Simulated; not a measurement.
Run this with the DFT code, driven from Python and show what comes out.

Script `run_defect.py`:
```python
"""Point defect (substitution) in ZrN."""

import dft as az
from ase import Atoms
import numpy as np

CUTOFF = 650
FUNCTIONAL = "r2SCAN"
OCCUPATIONS = "Fermi-Dirac"
SMEARING_WIDTH = 0.05
MESH = (2, 2, 2)
BETA = 0.001
MAX_SCF = 55


def main() -> None:
    atoms = Atoms(
        ["Zr", "N"],
        scaled_positions=[
            (0.5, 0.5, 0.5),
            (0.0, 0.0, 0.0),
        ],
        cell=[
            (0.0, 2.3, 2.3),
            (2.3, 0.0, 2.3),
            (2.3, 2.3, 0.0),
        ],
        pbc=True,
    )
    crystal = az.Crystal.from_ase(atoms)
    host = crystal.supercell(2)
    defective = host.substitution("Sb", at=(0.0, 0.0, 0.0), replaces="N")

    def prepare(structure):
        return (
            structure.calculation()
            .basis(CUTOFF)
            .functional(FUNCTIONAL)
            .occupations(OCCUPATIONS, width=SMEARING_WIDTH)
            .kpoints(*MESH, center="gamma")
            .mixing("anderson", beta=BETA, ndim=1)
            .scf(max_iterations=MAX_SCF)
            .band_table()
        )


    perfect = prepare(host).run().report
    calc = prepare(defective).forces()
    result = calc.run()
    summary = result.report

    n_host, n_defect = len(perfect["lattice"]["sites"]), len(summary["lattice"]["sites"])
    print(f"perfect cell: {n_host} atoms, F = {perfect['free_energy_ev']:.4f} eV")
    print(f"defect cell:  {n_defect} atoms, F = {summary['free_energy_ev']:.4f} eV")
    # chemical potentials are still to be added to this difference
    print(f"difference {summary['free_energy_ev'] - perfect['free_energy_ev']:.4f} eV (no chemical potentials)")


    pull = np.linalg.norm(summary["forces_ev_ang"], axis=1)
    for atom in np.argsort(-pull)[:5]:
        print(f"force on {result.lattice.sites[atom].symbol}{atom}: {pull[atom]:.3f} eV/A")


if __name__ == "__main__":
    main()
```

```console
$ python run_defect.py
perfect cell: 16 atoms, F = -36669.6941 eV
defect cell:  16 atoms, F = -42767.7777 eV
difference -6098.0835 eV (no chemical potentials)
force on Zr2: 9.435 eV/A
force on Zr4: 9.435 eV/A
force on Zr6: 9.435 eV/A
force on Zr10: 9.435 eV/A
force on Zr12: 9.435 eV/A
```

What to keep in mind:
- Spin is left out of this run.
- For a metal this mesh is far too coarse, so the numbers only illustrate the procedure.
- Of the deposited cell: the entry's cell lengths or inner coordinates differ somewhat from later room-temperature determinations.
- The atoms stand at ideal sites; relaxing them can change energy and levels by an eV or more.
- The difference holds no chemical potentials.
- Errors of mesh and smearing per atom add up over the supercell, so the energy can be off by tenths of an eV.
- The starting cell is as deposited in a crystallographic database; the results hold for this polymorph, which needn't be the stable one.
- The supercell is small, so the defect meets its images and the energies aren't those of an isolated defect; a partly filled defect level may also lower its energy by spin or distortion. For a charged cell the difference holds no correction, alignment or term for the electrons' reservoir.
- Run time: 2.5 min on 1 thread of Intel(R) Xeon(R) Processor @ 2.30GHz, on a shared host, peak memory 1.7 GiB.
